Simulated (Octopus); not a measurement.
Crystal: BiO.

```
CELL_PARAMETERS angstrom
1.99990 1.15464 3.12233
-1.99990 1.15464 3.12233
0.00000 -2.30928 3.12233
ATOMIC_POSITIONS crystal
Bi 0.00727 0.00727 0.00727
O 0.26773 0.26773 0.26773
```

The cell comes from a database or a generator and needn't be the stable form of this composition.

```yaml
Program: Octopus 16.4
Task: single point
Functional: PBEsol
Potentials_or_basis: pseudodojo_pbesol (PseudoDojo 0.4, PBEsol)
Grid_spacing: 0.129 Å
k_mesh: 8 × 8 × 8
Occupations: fermi-dirac, width 0.05 eV
Spin: no spin polarisation
```

On this cell: largest force 0.035 eV/Å; band gap on the k mesh none (metal or under the smearing width).

The same run follows on a disturbed copy (atoms moved at random, drawn with an rms of 0.05 Å):

```
Bi O
1.0
     1.99990    1.15464    3.12233
    -1.99990    1.15464    3.12233
     0.00000   -2.30928    3.12233
Bi O
1 1
Cartesian
  -0.0013 0.0391 0.0697
  -0.0070 0.0260 2.5095
```

**Question.** What changes?

**Answer.** The energy (extrapolated to zero smearing) moves by +0.1 meV/atom; largest force 0.041 eV/Å; band gap on the k mesh none (metal or under the smearing width).

Forces on the atoms (eV/Å):
```
Bi  -0.007 -0.019  0.035
O    0.007  0.019 -0.035
```

Caveats: the files of the heavy main-group elements may lack f projectors, which makes oxides come out too large; spin-orbit coupling is left out, which moves the levels of the heavy elements; an odd number of electrons without spin polarisation forces a metal; a magnetic or distorted state may lie lower.

Cost: of two timed runs behind this (PBEsol single point; inputs of 2 atoms), the shorter took 11 min of wall time and the longer 52 min, on one thread of AMD EPYC 7R43 (Zen 3). Launch command: `OMP_NUM_THREADS=1 octopus > out.log`. The hosts were shared, so the times are rough.
